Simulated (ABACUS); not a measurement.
Runs of ABACUS 3.10.1 on AsP. Symmetry: R3m, No. 160, trigonal system. Conventional cell: a = 3.685 Å, b = 3.685 Å, c = 9.979 Å, α = 90.00°, β = 90.00°, γ = 120.00°. As (site symmetry 3m) has 3 P at 2.45 Å as nearest neighbours. P (site symmetry 3m) is surrounded by 3 As at 2.45 Å. The cell comes from a database or a generator and needn't be the stable form of this composition.

| task | potentials or basis | cell | cutoff (eV) | SCF threshold on the density | eigensolver | gap on the mesh (eV) | pressure (GPa) | V0 of scaled cells (Å³/atom) | B0 (GPa) | largest force (eV/Å) |
| --- | --- | --- | --- | --- | --- | --- | --- | --- | --- | --- |
| single point | PseudoDojo NC SR 0.4.1 PBE standard, DZP LCAO (the cutoffs set its grid) | atoms moved at random, drawn with an rms of 0.05 Å | 1361 | 1e-07 | genelpa | none | 1.2 | - | - | 0.42 |
| equation of state | PseudoDojo NC SR 0.4.1 PBE standard, DZP LCAO (the cutoffs set its grid) | as given | 1361 | 1e-07 | genelpa | - | - | 19.77 | 78 | - |
| single point | PseudoDojo NC SR 0.4.1 PBE standard, TZDP LCAO (the cutoffs set its grid) | as given | 1361 | 1e-07 | genelpa | none | 0.0 | - | - | 0.05 |
| single point | PseudoDojo NC SR 0.4.1 PBE standard, plane waves | as given | 1143 | 1e-08 | dav | none | -0.3 | - | - | (c) |
| equation of state | PseudoDojo NC SR 0.4.1 PBE standard, TZDP LCAO (the cutoffs set its grid) | as given | 1361 | 1e-07 | genelpa | - | - | (b) | 77 | - |
| single point | PseudoDojo NC SR 0.4.1 PBE standard, DZP LCAO (the cutoffs set its grid) | as given | 1361 | 1e-07 | genelpa | none | 0.9 | - | - | (a) |
| single point | PseudoDojo NC SR 0.4.1 PBE standard, plane waves | atoms moved at random, drawn with an rms of 0.05 Å | 1143 | 1e-08 | dav | none | 0.0 | - | - | 0.25 |

Alike in all rows: level PBE; no spin polarisation; k mesh 9 × 9 × 9; smearing fermi-dirac 0.05 eV.

Q: Estimate the missing entries.

A: (a) 0.19; (b) 19.56; (c) 0.02.

Caveats: the atomic orbitals were generated for these runs and aren't a published set (some runs); the basis of atomic orbitals isn't converged, which shifts pressures, moduli and gaps (some runs); the cell was scaled at fixed shape and fractional positions, which overstates the stiffness of a crystal with free parameters, most of all of layers and chains (some runs).

A k mesh can miss the band edges, and the runs leave out spin-orbit coupling on As.

A gap of «none» marks a metal or a gap under the smearing width.

Wall time of the runs with 2 atoms in the input: PBE single point (5 runs), 2.7 to 65 s each; PBE equation of state (2 runs), 20 to 45 s each. They ran on 4 MPI ranks of Intel Xeon 6975P-C (Granite Rapids) or Intel Xeon Platinum 8488C (Sapphire Rapids). Launch command: `OMP_NUM_THREADS=1 mpirun -np 4 abacus > log`. The times give a sense of scale, and aren't a controlled comparison. The hosts were shared with other jobs.
